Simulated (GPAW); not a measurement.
Crystal: CrN.

```xyz
4
Lattice="2.9323 0.0000 0.0000 0.0000 2.9323 0.0000 0.0000 0.0000 4.1347" Properties=species:S:1:pos:R:3 pbc="T T T"
Cr    1.4662    0.0000    1.1159
Cr    0.0000    1.4662    3.0188
N     0.0000    1.4662    0.9716
N     1.4662    0.0000    3.1630
```

The cell is a database's computed one.

Base run:

- Program: GPAW 26.7.0
- Functional: PBEsol
- Potentials or basis: PAW data sets generated in the run's folder for this functional
- Cutoff: 800 eV
- Basis: pw
- k mesh: 9 × 9 × 7
- Occupations: fermi-dirac, width 0.05 eV
- Spin: collinear spin, ferromagnetic start
- Starting moments: [3.0, 3.0, 0.0, 0.0] μB

Its results: pressure -11.0 GPa; net moment 4.46 μB per cell; site moments Cr +2.14; N -0.03 μB; largest force 0.275 eV/Å.

Question: The run is repeated on the same cell with these changes: k mesh from 9 × 9 × 7 to 6 × 6 × 4. What comes out?

Answer: Pressure -11.5 GPa; net moment 4.43 μB per cell; site moments Cr +2.12; N -0.03 μB; largest force 0.241 eV/Å.

Caveats: some runs use coarse meshes; only a ferromagnetic start was run, and an antiferromagnetic order may lie lower in energy.

Not every run made on this cell is shown here.

Wall time of the runs with 4 atoms in the input: PBEsol single point, 1.7 min; PBEsol band structure, 1.9 min. They ran on one thread of Arm Neoverse V2. This isn't a like-for-like benchmark. The hosts were shared with other jobs, which can slow a run.
